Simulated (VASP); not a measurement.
Here is a VASP 6.6.1 calculation.

File INCAR:

```
SYSTEM = TiSi
ALGO = Fast ; EDIFF = 1E-6
ENCUT = 520 ; GGA = PS
ISIF = 2 ; ISMEAR = 0
LASPH = .TRUE. ; LCHARG = .TRUE.
LELF = .TRUE. ; LREAL = .FALSE.
LVHAR = .TRUE. ; LWAVE = .FALSE.
NBANDS = 15 ; NELM = 100
PREC = Accurate ; SIGMA = 0.1
```

Contents of KPOINTS:

```
k-points
0
G
  12 16 16
  0 0 0
```

Contents of POSCAR:

```
TiSi
1.0
    3.5471546603      0.0000000000      0.0000000000
    0.0000000000      1.7443840205      2.1600628072
    0.0000000000     -1.7443840205      2.1600628072
Ti Si
1 1
Direct
    0.0000000000      0.0308139077      0.0308139077
    0.5000000000      0.5706860923      0.5706860923
```

Potentials or basis: VASP PAW PBE potentials, release 64 (Ti_sv, Si).

Run with:

```bash
$ cat potpaw_PBE.64/Ti_sv/POTCAR potpaw_PBE.64/Si/POTCAR > POTCAR
$ mpirun -np 1 vasp_std > vasp.out
```

Predict the pressure.

13.9 GPa.

What does it give for the band gap on the k mesh?

None (metal or under the smearing width).

What does it give for the largest force?

0.252 eV/Å.

Forces in eV/Å, atoms in the order of the input:
```
Ti   0.000  0.000  0.252
Si   0.000  0.000 -0.252
```

Caveat: the PAW data sets were made with another functional, which shifts forces and pressure a little.

Timing: the PBEsol single point behind this (2 atoms in its input) needed 2.5 min (wall time) on one MPI rank of Intel Xeon 6975P-C (Granite Rapids). The host was shared with other jobs, which can slow a run.
